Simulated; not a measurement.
BaY2F8 (C2/m) from a database structure at its r2SCAN geometry, run in a PAW code at 2 levels of theory. Calculated for a static, non-magnetic cell.

The PBE+SOC input:
```yaml
crystal:
  lattice:
    - [3.4898076627, -5.2483988771, -0.0038301247]
    - [3.4898076627, 5.2483988771, -0.0038301247]
    - [-0.727175964, 0.0, 4.2046649123]
  atoms:
    - { symbol: Ba, position: [0.0, 0.0, 0.5] }
    - { symbol: "Y", position: [0.3238834638, 0.6761165362, 0.0] }
    - { symbol: "Y", position: [0.6761165362, 0.3238834638, 0.0] }
    - { symbol: F, position: [0.6729255428, 0.9524833236, 0.9371750361] }
    - { symbol: F, position: [0.9524833236, 0.6729255428, 0.9371750361] }
    - { symbol: F, position: [0.6086791015, 0.6086791015, 0.2783673712] }
    - { symbol: F, position: [0.741294081, 0.258705919, 0.5] }
    - { symbol: F, position: [0.258705919, 0.741294081, 0.5] }
    - { symbol: F, position: [0.3913208985, 0.3913208985, 0.7216326288] }
    - { symbol: F, position: [0.0475166764, 0.3270744572, 0.0628249639] }
    - { symbol: F, position: [0.3270744572, 0.0475166764, 0.0628249639] }
kpoints:
  mp_grid: { grid: [4, 4, 6] }
  band_path:
    path:
      - [0.0, 0.0, 0.0]
      - [-0.5, 0.5, 0.0]
      - [-0.5, 0.5, 0.5]
      - [0.0, 0.0, 0.5]
      - [-0.5, 0.0, 0.5]
      - [-0.5, 0.0, 0.0]
    npoints: 1
hamiltonian:
  xc: pbe
scf:
  occupations: { method: fixed }
  n_extra_bands: 12
magnetization:
  noncollinear: true
  spin_orbit: true
output:
  forces: true
  stress: true
  eigenvalues: true
```

Main results, then, where recorded, the levels near the gap in eV from the Fermi energy (columns number the bands from 0), one row a point of the path (Γ, Y, M, A, L₂, V₂):
```
Crystal: 11 atoms, lattice volume = 153.995 Å³
Symmetry: 4 space group operations + 4 with time reversal
Magnetic group: BNS 12.59 (UNI 66)
```
```
Basis set: ecut = 420 eV, 3009 PW (Γ)
k-points: 34 of 96
SCF converged after 10 iterations
Free energy (F): -20142.703351 eV
Fermi energy:    4.802926 eV
--- Forces (eV/Å), atoms counted from 1 ---
  atom   1  Ba      0.00000      0.00000      0.00000
  atom   2  Y       0.00000    -0.01498      0.00000
  atom   3  Y       0.00000      0.01498      0.00000
  atom   4  F       0.01444    -0.05568    -0.02810
  atom   5  F       0.01444      0.05568    -0.02810
  atom   6  F       0.03834      0.00000      0.06963
  atom   7  F       0.00000    -0.03106      0.00000
  atom   8  F       0.00000      0.03106      0.00000
  atom   9  F     -0.03834      0.00000    -0.06963
  atom  10  F     -0.01444    -0.05568      0.02810
  atom  11  F     -0.01444      0.05568      0.02810
--- Stress (GPa, compression-positive) ---
        3.032270       0.000000      -0.032600
        0.000000       3.031945       0.000000
       -0.032600       0.000000       3.066444
  P = ⅓ Tr σ = 3.0436 GPa (30.436 kbar)
```
```tsv
band_78	band_79	band_80	band_81	band_82	band_83	band_84	band_85	band_86	band_87	band_88	band_89	band_90	band_91	band_92	band_93
-0.640	-0.640	-0.583	-0.583	-0.404	-0.404	-0.286	-0.286	-0.103	-0.103	7.298	7.298	7.888	7.888	8.131	8.131
-0.667	-0.667	-0.588	-0.588	-0.551	-0.551	-0.304	-0.304	-0.066	-0.066	7.610	7.610	7.658	7.658	8.473	8.473
-0.620	-0.620	-0.505	-0.505	-0.502	-0.502	-0.327	-0.327	0.000	0.000	8.000	8.000	8.133	8.133	8.526	8.526
-0.590	-0.590	-0.564	-0.564	-0.507	-0.507	-0.404	-0.404	-0.112	-0.112	8.050	8.050	8.055	8.055	8.103	8.103
-0.615	-0.615	-0.527	-0.527	-0.490	-0.490	-0.436	-0.436	-0.105	-0.105	8.037	8.037	8.127	8.127	8.368	8.368
-0.687	-0.687	-0.562	-0.562	-0.529	-0.529	-0.455	-0.455	-0.116	-0.116	7.474	7.474	7.696	7.696	8.449	8.449
```

PBE+SOC gives an indirect gap of 7.30 eV, from M to Γ; the least direct gap is 7.40 eV at Γ.

Q: In the first input these blocks are replaced (the band path and keys that only write files left aside):
```yaml
kpoints:
  mp_grid: { grid: [4, 4, 4] }
hamiltonian:
  xc: pbe0
scf:
  occupations: { method: fixed }
  n_extra_bands: 6
```
(magnetization left out)
What comes out?

A:
```
Basis set: ecut = 420 eV, 3009 PW (Γ)
k-points: 24 of 64
Exchange kernel: α = 0.2500, full range, Wigner–Seitz truncation, v(0) = 15640.0569 eV·Å³, q-mesh 4×4×4
hybrid outer 1: dexx = +5.133e-2 eV, tail = 7.79e-5 eV
hybrid outer 2: dexx = +2.905e-6 eV, tail = 4.82e-8 eV, Δε = 2.74e-3 eV, ΔF = 2.34e-3 eV/Å
hybrid SCF converged: 2 outer / 12 inner (+2 warm-up)
Free energy (F): -20145.003662 eV
Fermi energy:    2.744367 eV
--- Forces (eV/Å), atoms counted from 1 ---
  atom   1  Ba      0.00000      0.00000      0.00000
  atom   2  Y       0.00000    -0.00059      0.00000
  atom   3  Y       0.00000      0.00059      0.00000
  atom   4  F     -0.02548      0.06177      0.01485
  atom   5  F     -0.02548    -0.06177      0.01485
  atom   6  F       0.00962      0.00000    -0.08356
  atom   7  F       0.00000      0.00385      0.00000
  atom   8  F       0.00000    -0.00385      0.00000
  atom   9  F     -0.00962      0.00000      0.08356
  atom  10  F       0.02548      0.06177    -0.01485
  atom  11  F       0.02548    -0.06177    -0.01485
--- Stress (GPa, compression-positive) ---
        0.437054       0.000000       0.080125
        0.000000       0.290333       0.000000
        0.080125       0.000000       0.507603
  P = ⅓ Tr σ = 0.4117 GPa (4.117 kbar)
```
```tsv
band_39	band_40	band_41	band_42	band_43	band_44	band_45	band_46
-0.659	-0.586	-0.357	-0.255	-0.083	10.277	10.999	11.123
-0.641	-0.576	-0.536	-0.274	-0.065	10.663	10.732	11.482
-0.609	-0.509	-0.504	-0.294	0.000	11.087	11.245	11.649
-0.568	-0.563	-0.477	-0.403	-0.112	11.119	11.183	11.183
-0.593	-0.529	-0.475	-0.430	-0.109	11.137	11.247	11.459
-0.677	-0.551	-0.513	-0.437	-0.117	10.489	10.787	11.452
```
With PBE0 the valence top lies at M and the conduction bottom at Γ, 10.28 eV higher; the smallest vertical gap, at Γ, is 10.36 eV. The mean pressure at these positions is +0.4 GPa, compression counted positive. The stress of a hybrid is loosely converged here.

The hybrids run on coarser meshes, which limits their stresses and small splittings of levels.

Totals of different functionals, or with and without spin-orbit coupling, can't be compared.

Only the levels marked +SOC include spin-orbit coupling.

The meshes of the hybrids are coarse, so their gaps aren't converged to the digits shown.

Run times: 5 timed runs behind this (inputs of 11 atoms) took 8.6 to 62 s of wall time each (median 29 s), on one NVIDIA H100 GPU, with 2 threads of AMD EPYC 7R13 (Zen 3). For example: PBE band structure, 9.3 s; PBE relaxation, 29 s; r2SCAN relaxation, 34 s; PBE0 single point, 62 s. The times give a sense of scale, and aren't a controlled comparison. The hosts were shared, so the times are rough. The program was a development build.
